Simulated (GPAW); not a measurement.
Ta2CN:

```
CELL_PARAMETERS angstrom
3.14677 0.00000 0.00000
0.00000 3.14677 0.00000
0.00000 0.00000 4.45770
ATOMIC_POSITIONS crystal
Ta 0.50000 0.50000 0.50000
Ta 0.00000 0.00000 0.00000
N 0.50000 0.50000 0.00000
C 0.00000 0.00000 0.50000
```

The cell comes from a database or a generator and needn't be the stable form of this composition.

| Quantity | Value |
| --- | --- |
| Program | GPAW 26.7.0 |
| Task | relaxation of cell and atoms |
| Functional | PBEsol |
| Dispersion | D3(BJ)+ATM |
| Potentials or basis | PAW data sets generated in the run's folder for this functional |
| Cutoff | 800 eV |
| Basis | pw |
| k mesh | 6 × 6 × 5 |
| Occupations | fermi-dirac, width 0.05 eV |
| Spin | no spin polarisation |

At the start: pressure -15.2 GPa; volume 11.04 Å³/atom.

Question: Where does the relaxation end?

Answer: Over 5 steps the energy falls by 23.2 meV/atom and the volume is 10.54 Å³/atom (-4.5 %); space group P4/mmm (No. 123, to 0.05 Å).

Step by step:
```tsv
step	energy change (eV)	largest force (eV/Å)	pressure (GPa)	volume (Å³)
1	0.0000	0.0000	-15.19	44.14
2	-0.0402	0.0000	-11.75	43.65
3	-0.0925	0.0000	0.73	42.08
4	-0.0929	0.0000	-0.01	42.17
5	-0.0929	0.0000	0.00	42.17
```

Final structure:
```cif
data_structure
_symmetry_space_group_name_H-M 'P 1'
_symmetry_Int_Tables_number 1
_cell_length_a 3.0965
_cell_length_b 3.0965
_cell_length_c 4.3976
_cell_angle_alpha 90.000
_cell_angle_beta 90.000
_cell_angle_gamma 90.000
_cell_volume 42.17
loop_
_atom_site_label
_atom_site_type_symbol
_atom_site_fract_x
_atom_site_fract_y
_atom_site_fract_z
_atom_site_occupancy
Ta1 Ta 0.50000 0.50000 0.50000 1
Ta2 Ta 0.00000 0.00000 0.00000 1
N1 N 0.50000 0.50000 0.00000 1
C1 C 0.00000 0.00000 0.50000 1
```

Caveat: the real-space grid changes only in steps as the cell moves; pairwise dispersion overbinds metals, which lowers pressure and volume.

Time and hardware: the GPAW run behind this (4 atoms in its input) took 3.5 min (wall time) on one thread of Intel Xeon Platinum 8259CL (Skylake/Cascade Lake). The host was shared with other jobs, which can slow a run.
